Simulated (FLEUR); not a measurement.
## TlCl under changes of volume

One of the cells (33.372 Å³/atom); the others are scaled copies at fixed shape and fractional positions:

```
Tl Cl
1.0
     0.00000    3.21955    3.21955
     3.21955    0.00000    3.21955
     3.21955    3.21955    0.00000
Tl Cl
1 1
Direct
  0.00000 0.00000 0.00000
  0.50000 0.50000 0.50000
```

The cell comes from a database or a generator and needn't be the stable form of this composition.

- Program: FLEUR MaX-R8.1 (later development tree)
- Functional: PBE
- Potentials or basis: all-electron
- Basis: FLAPW
- Kmax: 3.8 1/bohr
- k mesh: 7 × 7 × 7
- Occupations: fermi-dirac, width 0.05 eV
- Spin: no spin polarisation

```tsv
volume (Å³/atom)	energy over the lowest point (meV/atom)	gap on the mesh (eV)
31.370	24.12	2.54
32.037	15.06	2.60
32.705	8.40	2.66
33.372	3.80	2.72
34.040	1.14	2.77
34.707	0.00	2.82
35.375	?	?
```

Problem. What does the run at 35.375 Å³/atom give?

Solution. Energy over the lowest point 0.44 meV/atom; gap on the mesh 2.87 eV.

Worked out: A Birch-Murnaghan fit of order 3 (a polynomial in V^(-2/3)) to the other rows has its minimum at 34.89 Å³/atom, just outside them, with B0 = V·E''(V) = 17.0 GPa and B' = 6.1. It gives 0.31 meV/atom at 35.375 Å³/atom, against the run's 0.44. A straight line through the other rows of the gap, of slope 2.79 eV per unit of ln V (its deformation potential), extrapolates to 2.88 eV, against the run's 2.87.

Energies are extrapolated to zero smearing.

Caveats: the plane-wave cutoff is short for the semicore states, which can make moduli rough; spin-orbit coupling is left out, which as a rule narrows the gap of such compounds by several tenths of an eV; an odd mesh through Γ misses points on the zone boundary, where band edges often lie.

Time and hardware: 7 timed runs behind this (PBE equation of state; inputs of 2 atoms) took 36 to 47 s of wall time each (median 40 s), on one thread of Arm Neoverse V1. Launch command: `inpgen -f crystal.txt -profile fastHighL; fleur_MPI`. The hosts were shared with other jobs, which can slow a run.
